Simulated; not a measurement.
These are results of DFT PBE, scalar-relativistic, plane waves, PAW, not measurements. All cells share a 420 eV cutoff and Γ-centred k meshes spaced about 0.3 Å⁻¹ or finer (0.25 for metals, 2π included). No spin polarisation. Cell and atoms relax within the symmetry of the start, first on a coarse mesh.

One candidate of a structure search for GaP was a random cell (I4mm), with a guessed size:

```xyz
2
Lattice="-1.9688 1.9688 2.9970 1.9688 -1.9688 2.9970 1.9688 1.9688 -2.9970" Properties=species:S:1:pos:R:3 pbc="T T T"
Ga    0.0000    0.0000    0.5284
P     0.0000    0.0000    2.7009
```

Task: What does it relax into?

Result: It goes from I4mm at 23.2 Å³/atom to I4mm at 18.4 Å³/atom. Conventional cell: a = 3.461 Å, c = 6.155 Å. Ga has 5 P at 2.40–2.54 Å; P is surrounded by 5 Ga at 2.40–2.54 Å.

```
Ga P
1.0
    -1.73036    1.73036    3.07738
     1.73036   -1.73036    3.07738
     1.73036    1.73036   -3.07738
Ga P
1 1
Direct
  0.07445 0.07445 0.00000
  0.46431 0.46431 0.00000
```

Task: How far does this end lie above the lowest GaP cell of the search, and what is that cell?

Result: It lies 0.34 eV/atom above the lowest cell, into which a cell as deposited in COD also relaxes. That cell is of the zinc blende type. Space group F-43m (No. 216), cubic, a = 5.505 Å. Ga has 4 P at 2.38 Å; around P lie 4 Ga at 2.38 Å. Counting P atoms around Ga (those within 1.25 times the shortest such distance or 1.15 times the sum of covalent radii), the guess's end has Ga 5 and the lowest cell has Ga 4. The lowest cell has 20.9 Å³/atom and a gap of 1.58 eV on its mesh, against no gap for the guess's end.

Kohn–Sham gaps at this level usually fall short of measured ones. The guess's end is held by its symmetry and can be a saddle point. Forms with larger cells weren't tried and may lie lower. Some types were kept out of the candidates beforehand, so the set may lack a known form.

Timing: 5 of the runs behind this (PBE cell relaxation; inputs of 2 atoms) needed 7 s to 1.8 min of wall time each (median 8.6 s), on one thread of Arm Neoverse V1. Launch command: `dft run input.yaml --threads 1 --pin off --max-ram 2560MiB --backend cpu --events-out ev --progress --plain --runs-dir out`. The hosts were shared, so the times are rough. The program was a development build.
